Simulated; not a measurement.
# HfS: energy over the lattice constants a and c, part 2 of 3

How does the energy of HfS (P-6m2, No. 187; 2 atoms in the cell) change over two coordinates at once? A grid of runs gives the map.

DFT PBEsol, scalar-relativistic, plane waves, PAW.

**4. The zero of the map**

input.yaml reads:

```yaml
crystal:
  lattice:
    - [3.3573736304, 0.0, 0.0]
    - [-1.6786868152, 2.9075708539, 0.0]
    - [0.0, 0.0, 3.4091084925]
  atoms:
    - { symbol: Hf, position: [0.0, 0.0, 0.0] }
    - { symbol: S, position: [0.6666666667, 0.3333333333, 0.5] }
basis:
  ecutwfc: 420
kpoints:
  mp_grid: { grid: [15, 15, 14] }
hamiltonian:
  xc: pbesol
  pseudopotentials: { kind: paw, paw: { folder: soft_1 } }
scf:
  occupations: { method: gaussian, width: 0.15 }
output:
  forces: true
  stress: true
  eigenvalues: true
  write_density: true
  write_potential: true
  elf: true
  volumetric_format: npy
```

The run is started by

```console
dft run input.yaml --threads 1 --pin off --max-ram 2048MiB --backend cpu --events-out ev --progress --plain --runs-dir out
```

The program printed:

```text
[... 35 lines left out ...]
SCF 1 converged in 8 iterations: F = -16486.996527 eV  dr2 = 3.98e-10
SCF converged after 8 iterations
Free energy (F): -16486.996527 eV
Harris-Foulkes:  -16486.996527 eV  (|F-HF|=1.71e-10)
Internal energy: -16486.994842 eV  (E = F + TS)
E sigma→0 (E₀):  -16486.995684 eV
Entropy (-TS):   -0.001686 eV (-0.843 meV/atom)
Fermi energy:    17.763328 eV
--- Per-component energies (eV) ---
  E_band       = 15.090045
  E_kinetic    = 519.156927
  E_local      = -6871.149017  (includes V_loc(G=0)·N_el)
  E_nonlocal   = 100.109238
  E_hartree    = 3338.986563
  E_xc         = -354.949000
  E_vxc        = -340.505291  (∫ρ·V_xc dr)
  E_paw        = -8168.202886  (= ΣΔE_a)
  E_vpaw       = -70.495403  (= ΣTr[D̂ρ^β])
  E_aug_tail   = 0.000096  (compensation charges beyond the density's cutoff)
  E_ewald      = -5052.259768
  E_core_change = 1.313006  (= ΣΔE_core)
  E_smearing   = -0.001686  (= −TS)
  E_closure    = 0.000000  (closes the sum)
  Σ components = -16486.996527   (vs F -16486.996527, Δ=0.00e0)
--- Forces (eV/Å), atoms counted from 1 ---
  atom   1  Hf    -0.00000000     0.00000000     0.00000000
  atom   2  S     -0.00000000     0.00000000     0.00000000
  max |Σ_I F_I| component: 1.20e-16 eV/Å
--- Stress (GPa, compression-positive) ---
        0.004043       0.000000       0.000000
        0.000000       0.004043       0.000000
        0.000000       0.000000      -0.046458
  P = ⅓ Tr σ = -0.0128 GPa (-0.128 kbar)
--- Band table (eV; the first three rows and the last of 216) ---
  k-point 0: bands = ["-44.7338", "-13.4836", "-13.2146", "-13.2146", "1.3382", "5.3146", "5.3169", "5.3169", "5.3187", "5.3187", "5.3556", "5.4025", "13.7488", "13.7488", "13.9912", "14.5384", "19.4861", "20.3794", "20.3794", "20.8083"]
  k-point 1: bands = ["-44.7334", "-13.4996", "-13.2133", "-13.2133", "1.4046", "5.3133", "5.3160", "5.3160", "5.3199", "5.3199", "5.3555", "5.4025", "13.2484", "13.7757", "13.7757", "15.2154", "19.6434", "19.7239", "19.7239", "21.4082"]
  k-point 2: bands = ["-44.7321", "-13.5441", "-13.2098", "-13.2098", "1.5964", "5.3097", "5.3135", "5.3135", "5.3231", "5.3231", "5.3550", "5.4025", "12.2488", "13.8509", "13.8509", "16.0689", "18.9788", "18.9788", "20.0583", "21.8323"]
  k-point 215: bands = ["-44.7029", "-13.6659", "-13.4820", "-13.4422", "3.2334", "5.3213", "5.3235", "5.3284", "5.3289", "5.3555", "5.3861", "5.4183", "10.3528", "11.1577", "12.6467", "17.4410", "20.2940", "21.7908", "22.0768", "23.6051"]
```

Wall time 16 s (1 thread of Arm Neoverse V2, shared host); peak memory 0.41 GiB.

Density in a lattice plane of the grid's cell (edges 3.36 and 3.41 Å, at 0.000 of the third edge), which holds Hf.

Ten even steps from '0' (0.17 e/Å³) to '9' (59.56 e/Å³):
```
864210000000000000001246
432100000000000000000123
211000000000000000000011
000000000000000000000000
000000000000000000000000
000000000000000000000000
000000000000000000000000
000000000000000000000000
000000000000000000000000
000000000000000000000000
000000000000000000000000
000000000000000000000000
000000000000000000000000
000000000000000000000000
000000000000000000000000
000000000000000000000000
211000000000000000000011
432100000000000000000123
864210000000000000001246
985310000000000000001358
```
Columns run along the first of these edges and rows up along the second, over one cell in 24 and 20 even steps from the bottom left corner. Atoms in the plane (fractional): Hf at (1.00, 0.00).

ELF in the same plane.

Values, 12 rows by 12 columns:
```
0.85 0.84 0.74 0.43 0.18 0.23 0.32 0.23 0.18 0.43 0.74 0.84
0.81 0.75 0.54 0.23 0.15 0.28 0.37 0.28 0.15 0.23 0.54 0.75
0.53 0.43 0.23 0.14 0.26 0.46 0.53 0.46 0.26 0.14 0.23 0.43
0.16 0.14 0.13 0.26 0.50 0.65 0.67 0.65 0.50 0.26 0.13 0.14
0.18 0.19 0.27 0.47 0.65 0.72 0.73 0.72 0.65 0.47 0.27 0.19
0.25 0.27 0.36 0.55 0.69 0.74 0.74 0.74 0.69 0.55 0.37 0.27
0.18 0.19 0.27 0.47 0.65 0.72 0.73 0.72 0.65 0.47 0.27 0.19
0.16 0.14 0.13 0.26 0.50 0.65 0.67 0.65 0.50 0.26 0.13 0.14
0.53 0.43 0.23 0.14 0.26 0.46 0.53 0.46 0.26 0.14 0.23 0.43
0.81 0.75 0.54 0.23 0.15 0.28 0.37 0.28 0.15 0.23 0.54 0.75
0.85 0.84 0.74 0.43 0.18 0.23 0.32 0.23 0.18 0.43 0.74 0.84
0.84 0.85 0.79 0.53 0.22 0.22 0.31 0.22 0.22 0.53 0.79 0.85
```
Columns run along the first of these edges and rows up along the second, over one cell in 12 and 12 even steps from the bottom left corner. Atoms in the plane (fractional): Hf at (1.00, 0.00).

Both are smooth fields of the valence electrons: close to the nuclei they are not physical.

The highest ELF values outside the cores: 0.87 beside S, off the lines to its neighbours, 0.9 Å from S; 0.86 on the S–Hf line, 0.8 Å from S; 0.77 between the atoms, 1.9 Å from Hf.

**5. Setting up the map**

The energy is mapped over the lattice constants a and c of the conventional cell.

The axes are (1) lattice constant a (and b): 7 values from 3.122 to 3.592 Å; (2) lattice constant c: 7 values from 3.000 to 3.818 Å.

Nothing else is relaxed (symmetry fixes all fractional coordinates). Energies count from the relaxed crystal. Points are written as (first, second).

Of the runs on the grid, 8 are shown in the steps below; the others differ only in the two coordinates.

**6. Grid point (3.122 Å, 3.546 Å)**

input.yaml, as its differences from that of step 4:

```diff
@@ -2,5 +2,5 @@
   lattice:
-    - [3.3573736304, 0.0, 0.0]
-    - [-1.6786868152, 2.9075708539, 0.0]
-    - [0.0, 0.0, 3.4091084925]
+    - [3.1224, 0.0, 0.0]
+    - [-1.5612, 2.7040777208, 0.0]
+    - [0.0, 0.0, 3.5455]
   atoms:
@@ -21,5 +21 @@
   eigenvalues: true
-  write_density: true
-  write_potential: true
-  elf: true
-  volumetric_format: npy
```

The run is started by

```console
dft run input.yaml --threads 1 --pin off --max-ram 2048MiB --backend cpu --events-out ev --progress --plain --runs-dir out
```

The program printed (excerpt; [...] marks lines left out):

```text
Warning: <dir> the record states the generating functional pbe (its physics header spells it `PBE`), which answers neither for hamiltonian.xc's functional nor for the pbesol family's — results may be inconsistent (PPs are generated against a specific XC)
[...]
Warning: RAYON_NUM_THREADS=1 ignored (pool sized by the plan → 1); use --threads N
[...]
[... 4 set-up lines as earlier in the session ...]
[...]
--- Forces (eV/Å), atoms counted from 1 ---
  atom   1  Hf    -0.00000000     0.00000000     0.00000000
  atom   2  S     -0.00000000     0.00000000     0.00000000
[...]
--- Stress (GPa, compression-positive) ---
       26.449733       0.000000      -0.000000
        0.000000      26.449733       0.000000
       -0.000000       0.000000       6.265944
  P = ⅓ Tr σ = 19.7218 GPa (197.218 kbar)
--- Band table (eV; the first three rows and the last of 216) ---
  k-point 0: bands = ["-42.3073", "-11.2292", "-10.6523", "-10.6523", "2.9320", "7.7461", "7.7740", "7.7740", "7.7795", "7.7795", "7.7865", "7.8893", "15.5013", "15.8598", "16.7194", "16.7194", "22.9284", "22.9284", "23.1040", "23.1040"]
[...]
```

It took 11 s on 1 thread of Arm Neoverse V2, shared host; peak memory 0.41 GiB.

That is 160 meV/atom from the zero.

**7. Point (3.592 Å, 3.000 Å)**

input.yaml, as its differences from that of step 6:

```diff
@@ -2,5 +2,5 @@
   lattice:
-    - [3.1224, 0.0, 0.0]
-    - [-1.5612, 2.7040777208, 0.0]
-    - [0.0, 0.0, 3.5455]
+    - [3.5924, 0.0, 0.0]
+    - [-1.7962, 3.1111096606, 0.0]
+    - [0.0, 0.0, 3.0]
   atoms:
@@ -21 +21,5 @@
   eigenvalues: true
+  write_density: true
+  write_potential: true
+  elf: true
+  volumetric_format: npy
```

The run is started by

```console
dft run input.yaml --threads 1 --pin off --max-ram 2048MiB --backend cpu --events-out ev --progress --plain --runs-dir out
```

The program printed:

```text
[... 35 lines left out ...]
SCF 1 converged in 8 iterations: F = -16486.504710 eV  dr2 = 2.95e-9
SCF converged after 8 iterations
Free energy (F): -16486.504710 eV
Harris-Foulkes:  -16486.504710 eV  (|F-HF|=1.91e-9)
Internal energy: -16486.499403 eV  (E = F + TS)
E sigma→0 (E₀):  -16486.502057 eV
Entropy (-TS):   -0.005307 eV (-2.653 meV/atom)
Fermi energy:    17.375017 eV
--- Per-component energies (eV) ---
  E_band       = 10.738626
  E_kinetic    = 521.768548
  E_local      = -6950.852836  (includes V_loc(G=0)·N_el)
  E_nonlocal   = 99.981453
  E_hartree    = 3376.134244
  E_xc         = -355.599537
  E_vxc        = -341.355639  (∫ρ·V_xc dr)
  E_paw        = -8168.438798  (= ΣΔE_a)
  E_vpaw       = -71.069610  (= ΣTr[D̂ρ^β])
  E_aug_tail   = 0.000092  (compensation charges beyond the density's cutoff)
  E_ewald      = -5010.805574
  E_core_change = 1.313006  (= ΣΔE_core)
  E_smearing   = -0.005307  (= −TS)
  E_closure    = 0.000000  (closes the sum)
  Σ components = -16486.504710   (vs F -16486.504710, Δ=0.00e0)
--- Forces (eV/Å), atoms counted from 1 ---
  atom   1  Hf    -0.00000000     0.00000000     0.00000000
  atom   2  S      0.00000000     0.00000000     0.00000000
  max |Σ_I F_I| component: 3.70e-17 eV/Å
--- Stress (GPa, compression-positive) ---
       -8.355788       0.000000       0.000000
       -0.000000      -8.355788       0.000000
        0.000000       0.000000      31.203263
  P = ⅓ Tr σ = 4.8306 GPa (48.306 kbar)
--- Band table (eV; the first three rows and the last of 216) ---
  k-point 0: bands = ["-44.8520", "-13.5078", "-13.5078", "-13.2598", "1.1120", "5.2049", "5.2049", "5.2181", "5.2181", "5.2447", "5.2592", "5.2604", "12.3323", "12.3323", "14.6333", "15.5855", "18.5332", "20.8160", "20.8160", "20.9791"]
  k-point 1: bands = ["-44.8498", "-13.5033", "-13.5033", "-13.3035", "1.1992", "5.2065", "5.2065", "5.2171", "5.2171", "5.2431", "5.2576", "5.2593", "12.3767", "12.3767", "14.1991", "15.7891", "18.7853", "19.7067", "19.7067", "22.0588"]
  k-point 2: bands = ["-44.8437", "-13.4904", "-13.4904", "-13.4240", "1.4517", "5.2064", "5.2064", "5.2192", "5.2192", "5.2350", "5.2543", "5.2594", "12.5018", "12.5018", "13.1820", "16.4087", "18.6556", "18.6556", "19.3112", "22.6424"]
  k-point 215: bands = ["-44.7991", "-13.9979", "-13.5775", "-13.5440", "3.1539", "5.2038", "5.2086", "5.2318", "5.2478", "5.2553", "5.2579", "5.3157", "10.1914", "10.3730", "13.0271", "17.7636", "19.1051", "20.5202", "22.4391", "23.1914"]
```

Wall time 17 s (1 thread of Arm Neoverse V2, shared host); peak memory 0.41 GiB.

Density in a lattice plane of the grid's cell (edges 3.59 and 3.00 Å, at 0.000 of the third edge), which holds Hf.

Ten even steps from '0' (0.17 e/Å³) to '9' (59.56 e/Å³):
```
764200000000000000000246
332100000000000000000123
110000000000000000000001
000000000000000000000000
000000000000000000000000
000000000000000000000000
000000000000000000000000
000000000000000000000000
000000000000000000000000
000000000000000000000000
000000000000000000000000
000000000000000000000000
110000000000000000000001
332100000000000000000123
764200000000000000000246
985210000000000000001258
```
Columns run along the first of these edges and rows up along the second, over one cell in 24 and 16 even steps from the bottom left corner. Atoms in the plane (fractional): Hf at (1.00, 0.00).

ELF in the same plane.

Ten even steps from '0' (0.13) to '9' (0.85):
```
999986310012221001368999
999874200012321000247899
998642000134443100024689
765420001345554310002456
432100013566666531000123
211101235667776653210111
211112356777777765321111
222223456777777765432222
211112356777777765321111
211101235667776653210111
432100013566666531000123
765420001345554310002456
998642000134443100024689
999874200012321000247899
999986310012221001368999
999997410011211001479999
```
Columns run along the first of these edges and rows up along the second, over one cell in 24 and 16 even steps from the bottom left corner. Atoms in the plane (fractional): Hf at (1.00, 0.00).

Both are smooth fields of the valence electrons: close to the nuclei they are not physical.

The highest ELF values outside the cores: 0.86 beside S, off the lines to its neighbours, 0.9 Å from S; 0.68 between the atoms, 2.1 Å from Hf.

On the map this point reads 246 meV/atom.

**8. Point (3.279 Å, 3.546 Å)**

input.yaml, as its differences from that of step 7:

```diff
@@ -2,5 +2,5 @@
   lattice:
-    - [3.5924, 0.0, 0.0]
-    - [-1.7962, 3.1111096606, 0.0]
-    - [0.0, 0.0, 3.0]
+    - [3.279, 0.0, 0.0]
+    - [-1.6395, 2.839697299, 0.0]
+    - [0.0, 0.0, 3.5455]
   atoms:
@@ -21,5 +21 @@
   eigenvalues: true
-  write_density: true
-  write_potential: true
-  elf: true
-  volumetric_format: npy
```

The run is started by

```console
dft run input.yaml --threads 1 --pin off --max-ram 2048MiB --backend cpu --events-out ev --progress --plain --runs-dir out
```

The program printed (excerpt; [...] marks lines left out):

```text
Warning: <dir> the record states the generating functional pbe (its physics header spells it `PBE`), which answers neither for hamiltonian.xc's functional nor for the pbesol family's — results may be inconsistent (PPs are generated against a specific XC)
[...]
Warning: RAYON_NUM_THREADS=1 ignored (pool sized by the plan → 1); use --threads N
[...]
[... 4 set-up lines as earlier in the session ...]
[...]
--- Forces (eV/Å), atoms counted from 1 ---
  atom   1  Hf     0.00000000     0.00000000     0.00000000
  atom   2  S      0.00000000     0.00000000     0.00000000
[...]
--- Stress (GPa, compression-positive) ---
        3.976971       0.000000       0.000000
       -0.000000       3.976971       0.000000
        0.000000       0.000000      -6.331835
  P = ⅓ Tr σ = 0.5407 GPa (5.407 kbar)
--- Band table (eV; the first three rows and the last of 216) ---
  k-point 0: bands = ["-44.5858", "-13.3929", "-13.0067", "-13.0067", "1.4985", "5.4561", "5.4707", "5.4707", "5.4711", "5.4711", "5.5012", "5.5624", "13.7509", "14.3958", "14.3958", "14.4222", "20.1028", "20.5669", "20.5669", "20.8327"]
[...]
```

It took 12 s on 1 thread of Arm Neoverse V2, shared host; peak memory 0.41 GiB.

Energy on the map's scale: 22 meV/atom.

**9. The run at (3.122 Å, 3.000 Å)**

input.yaml, as its differences from that of step 8:

```diff
@@ -2,5 +2,5 @@
   lattice:
-    - [3.279, 0.0, 0.0]
-    - [-1.6395, 2.839697299, 0.0]
-    - [0.0, 0.0, 3.5455]
+    - [3.1224, 0.0, 0.0]
+    - [-1.5612, 2.7040777208, 0.0]
+    - [0.0, 0.0, 3.0]
   atoms:
```

The run is started by

```console
dft run input.yaml --threads 1 --pin off --max-ram 2048MiB --backend cpu --events-out ev --progress --plain --runs-dir out
```

The program printed (excerpt; [...] marks lines left out):

```text
Warning: <dir> the record states the generating functional pbe (its physics header spells it `PBE`), which answers neither for hamiltonian.xc's functional nor for the pbesol family's — results may be inconsistent (PPs are generated against a specific XC)
[...]
Warning: RAYON_NUM_THREADS=1 ignored (pool sized by the plan → 1); use --threads N
[...]
[... 4 set-up lines as earlier in the session ...]
[...]
--- Forces (eV/Å), atoms counted from 1 ---
  atom   1  Hf     0.00000000     0.00000000     0.00000000
  atom   2  S      0.00000000     0.00000000     0.00000000
[...]
--- Stress (GPa, compression-positive) ---
       73.356134       0.000000      -0.000000
        0.000000      73.356134      -0.000000
       -0.000000      -0.000000     103.683360
  P = ⅓ Tr σ = 83.4652 GPa (834.652 kbar)
--- Band table (eV; the first three rows and the last of 216) ---
  k-point 0: bands = ["-37.9929", "-6.7833", "-6.5603", "-6.5603", "5.6356", "12.1206", "12.1206", "12.1331", "12.1365", "12.1365", "12.1442", "12.2627", "18.6916", "18.6916", "19.2987", "20.8801", "27.0168", "27.1956", "27.1956", "28.0761"]
[...]
```

Wall time 10 s (1 thread of Arm Neoverse V2, shared host); peak memory 0.39 GiB.

That is 853 meV/atom from the zero.

**10. The run at (3.279 Å, 3.409 Å)**

input.yaml, as its differences from that of step 9:

```diff
@@ -2,5 +2,5 @@
   lattice:
-    - [3.1224, 0.0, 0.0]
-    - [-1.5612, 2.7040777208, 0.0]
-    - [0.0, 0.0, 3.0]
+    - [3.279, 0.0, 0.0]
+    - [-1.6395, 2.839697299, 0.0]
+    - [0.0, 0.0, 3.4091084925]
   atoms:
```

The run is started by

```console
dft run input.yaml --threads 1 --pin off --max-ram 2048MiB --backend cpu --events-out ev --progress --plain --runs-dir out
```

The program printed (excerpt; [...] marks lines left out):

```text
[...]
SCF converged after 8 iterations
Free energy (F): -16486.954375 eV
[...]
E sigma→0 (E₀):  -16486.953708 eV
Entropy (-TS):   -0.001334 eV (-0.667 meV/atom)
Fermi energy:    18.671108 eV
[...]
--- Forces (eV/Å), atoms counted from 1 ---
  atom   1  Hf     0.00000000     0.00000000     0.00000000
  atom   2  S     -0.00000000     0.00000000     0.00000000
[...]
--- Stress (GPa, compression-positive) ---
        9.152095      -0.000000       0.000000
        0.000000       9.152095       0.000000
        0.000000       0.000000       6.268087
  P = ⅓ Tr σ = 8.1908 GPa (81.908 kbar)
--- Band table (eV; the first three rows and the last of 216) ---
  k-point 0: bands = ["-43.6529", "-12.4554", "-12.1138", "-12.1138", "2.0142", "6.3978", "6.4072", "6.4072", "6.4083", "6.4083", "6.4394", "6.5017", "14.7949", "14.7949", "14.7949", "15.2136", "20.9265", "21.4447", "21.4447", "21.8753"]
[...]
```

It took 11 s on 1 thread of Arm Neoverse V2, shared host; peak memory 0.41 GiB.

Energy on the map's scale: 21 meV/atom.

(Part 2 of 3 ends here.)
